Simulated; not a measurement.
# Zn2PHO5: field gradients at two levels of theory

Cell: a computed structure from the Materials Project (it need not be an observed phase).

Space group P-1 (No. 2); a = 5.6113, b = 5.7576, c = 6.5862 Å, α = 77.93°, β = 77.67°, γ = 87.34°.

```csv
site,Wyckoff,site symmetry,x,y,z
Zn1,2i,1,0.3870,0.2509,0.5001
Zn3,2i,1,0.0281,0.7401,0.8117
H,2i,1,0.4291,0.9200,0.8205
P,2i,1,0.8370,0.2507,0.7233
O9,2i,1,0.7757,0.9947,0.8472
O11,2i,1,0.9418,0.3893,0.8654
O13,2i,1,0.6012,0.3792,0.6654
O15,2i,1,0.9705,0.7510,0.4867
O17,2i,1,0.3578,0.8967,0.7022
```

One atom of each set is listed.

First run. Computed with an electronic-structure code: DFT, PBE, plane waves and PAW, scalar-relativistic, 420 eV cutoff, Γ-centred 4×4×4 k-points, Fermi–Dirac smearing 0.02 eV.

| site | V_zz (10²¹ V/m²) | η |
| --- | --- | --- |
| Zn1 | -4.02 | 0.83 |
| Zn3 | 2.76 | 0.88 |
| H | 3.66 | 0.02 |
| P | -1.13 | 0.20 |
| O9 | 9.14 | 0.48 |
| O11 | 9.32 | 0.65 |
| O13 | 9.22 | 0.61 |
| O15 | 9.77 | 0.92 |
| O17 | 8.44 | 0.44 |

Second run. The same atoms and settings, except that the functional is r2SCAN and the cutoff is 500 eV.

**Question.** What does the second run give?

**Answer.** 

| site | V_zz | η | change of V_zz |
| --- | --- | --- | --- |
| Zn1 | -4.08 | 0.81 | -0.06 |
| Zn3 | 2.82 | 0.87 | +0.06 |
| H | 3.58 | 0.03 | -0.08 |
| P | -1.17 | 0.22 | -0.04 |
| O9 | 9.28 | 0.45 | +0.14 |
| O11 | 9.39 | 0.59 | +0.07 |
| O13 | 9.34 | 0.57 | +0.12 |
| O15 | 9.97 | 0.88 | +0.20 |
| O17 | 8.95 | 0.38 | +0.51 |

The largest change of V_zz is on O17, from 8.44 to 8.95. In per cent, |V_zz| changes by +2 on Zn, -2 on H, +3 on P, +1 to +6 on O (all sites that start above 0.5).

For the second run: At this cell the r2SCAN pressure is -6 GPa, so with r2SCAN the cell would shrink if it were relaxed. The entry's cell may itself be off. The largest force is 0.5 eV/Å, so the atoms aren't at the calculated equilibrium and relaxing them would move these values. With these PAW files V_zz is typically within 2 to 3 % of all-electron values, but misses above 10 % occur on Zn.

Timing: of two timed runs behind this (inputs of 18 atoms), the shorter took 70 s of wall time and the longer 1.8 min, on one thread of Intel Xeon Platinum 8259CL (Skylake/Cascade Lake). Launch command: `dft run input.yaml --threads 1 --pin off --max-ram 2560MiB --backend cpu --events-out ev --progress --plain --runs-dir out`. The hosts were shared, so the times are rough. The program was a development build.
